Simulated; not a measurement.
A series in volume scale on NbRu

Periodic Kohn-Sham DFT of a crystal at fixed atoms, scaled to volume_scale times the given cell; pressure positive in compression, energy less spherical unpolarised free atoms, largest_vzz the field gradient of largest size among the nuclei. The results are calculated, by an electronic-structure code.

The cell before it is scaled or strained (space group P4/mmm, No. 123):
```
NbRu
1.0
      3.0000     0.0000     0.0000
      0.0000     3.0000     0.0000
      0.0000     0.0000     3.3800
Nb Ru
1 1
Direct
  0.00000 0.00000 0.00000
  0.50000 0.50000 0.50000
```

Settings of every row: method frozen-core PAW; functional PBEsol; relativity scalar; k mesh 11x11x10; filling fermi-dirac; smearing width 0.05 eV; wave cutoff 420 eV; paw set soft_2.

Atom start moment: 0 on all atoms.

Limits: PAW files made with PBE; field gradient without spin-orbit coupling on heavy atoms; no gap: field gradients move with the k mesh.

```csv
row,volume scale,V (Å³/atom),pressure (GPa),largest V_zz (1e21 V/m^2)
1,0.94,14.297,?,?
2,0.96,14.602,16.735,4.5
3,0.98,14.906,10.359,4.048
4,0.99,15.058,7.409,3.838
5,1,15.21,4.607,3.638
6,1.01,15.362,1.946,3.45
7,1.02,15.514,-0.582,3.273
8,1.04,15.818,-5.26,2.951
9,1.06,16.123,-9.477,2.671
```

Question: what pressure should row 1 give?

Worked fit of pressure. Take u = (V_r/V)^(2/3) − 1 with V_r = 15.286 Å³ an atom, which is twice the finite (Eulerian) strain; such expansions in the strain, on which the Birch-Murnaghan equation of state is built, carry the rest volume and the bulk modulus. The shown rows have u = 0.03099, 0.01692, 0.01007, 0.00333, -0.0033, -0.00982, -0.02255, -0.03492. Least squares give pressure = 3.2581 + 401.554 × u + 1065.72 × u² + 303 × u³ GPa; a parabola predicts inner rows, each left out in turn, worse (root mean square 0.0031 against 0.0017 GPa). The rows lie off it by 0.000, 0.000, -0.001, 0.000, 0.001, 0.001, -0.002, 0.001. The pressure vanishes at u = -0.0083, or V = 15.48 Å³ an atom, and there the bulk modulus at fixed shape and fractions is B = −V dP/dV = (2/3)(1 + u) dP/du = 254 GPa. Letting shape and atoms relax would as a rule lower it, by much in layered, chain or molecular crystals. The withheld row has u = 0.0456, so the fit gives 3.2581 + 401.554 × (0.0456) + 1065.72 × (0.0456)² + 303 × (0.0456)³ = 23.814 GPa.

The calculation gave 23.803 GPa. The fit lies 0.011 GPa (0.033 % of the column's range) above it; its largest miss of a shown row is 0.002 GPa. This row lies beyond the range of the fit.

The other values of row 1: largest V_zz 4.987 1e21 V/m^2.

Run times: 9 timed runs behind this (inputs of 2 atoms) took 2.7 to 12 s of wall time each (median 5.4 s), on one thread of Arm Neoverse V1 or Intel Xeon 6975P-C (Granite Rapids). Launch command: `dft run input.yaml --threads 1 --pin off --max-ram 3072MiB --backend cpu --events-out ev --progress --plain --runs-dir out`. The hosts were shared with other jobs. The program was a development build.
